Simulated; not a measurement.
# K3B6BrO10: field gradients at two levels of theory

Cell: a measured structure from the Crystallography Open Database (COD), ions relaxed with PBE at fixed cell.

Space group R3m:H (No. 160); a = 10.1252, c = 8.8687 Å, γ = 120.00°.

| site | Wyckoff | site symmetry | x | y | z |
| --- | --- | --- | --- | --- | --- |
| K | 9b | .m | 0.8466 | 0.6933 | 0.2154 |
| B4 | 9b | .m | 0.0872 | 0.1745 | 0.5457 |
| B7 | 9b | .m | 0.3007 | 0.1503 | 0.6608 |
| Br | 3a | 3m | 0.0000 | 0.0000 | 0.9990 |
| O11 | 3a | 3m | 0.0000 | 0.0000 | 0.5538 |
| O12 | 9b | .m | 0.1105 | 0.8895 | 0.3880 |
| O15 | 18c | 1 | 0.2338 | 0.2349 | 0.6245 |

One atom of each set is listed; the run and its k-mesh use a cell of 20 atoms with edges of 6.55, 6.55, 6.55 Å.

First run. Level of theory: DFT, PBE, plane waves and PAW, scalar-relativistic, 420 eV cutoff, Γ-centred 4×4×4 k-points, Fermi–Dirac smearing 0.02 eV.

```csv
site,V_zz (10²¹ V/m²),η
K,1.50,0.30
B4,0.63,0.21
B7,2.45,0.07
Br,-3.25,0.00
O11,-13.67,0.00
O12,10.54,0.87
O15,8.34,0.03
```

Second run. The same atoms and settings, except that the functional is r2SCAN and the cutoff is 500 eV.

Q: Given the first result, estimate the second.

A: 

| site | V_zz | η | change of V_zz |
| --- | --- | --- | --- |
| K | 1.52 | 0.30 | +0.02 |
| B4 | 0.64 | 0.18 | +0.01 |
| B7 | 2.60 | 0.06 | +0.15 |
| Br | -2.74 | 0.00 | +0.51 |
| O11 | -13.66 | 0.00 | +0.01 |
| O12 | 10.57 | 0.89 | +0.03 |
| O15 | 8.36 | 0.03 | +0.02 |

The largest change of V_zz is on Br, from -3.25 to -2.74. In per cent, |V_zz| changes by +1 on K, +1 to +6 on B, -16 on Br, 0 on O (all sites that start above 0.5).

For the second run: The largest force is 0.3 eV/Å, so the atoms aren't at the calculated equilibrium and relaxing them would move these values.

Of two timed runs behind this (inputs of 20 atoms), the shorter needed 91 s of wall time and the longer 97 s, on one thread of Arm Neoverse V1. Launch command: `dft run input.yaml --threads 1 --pin off --max-ram 2560MiB --backend cpu --events-out ev --progress --plain --runs-dir out`. The hosts were shared with other jobs. The program was a development build.
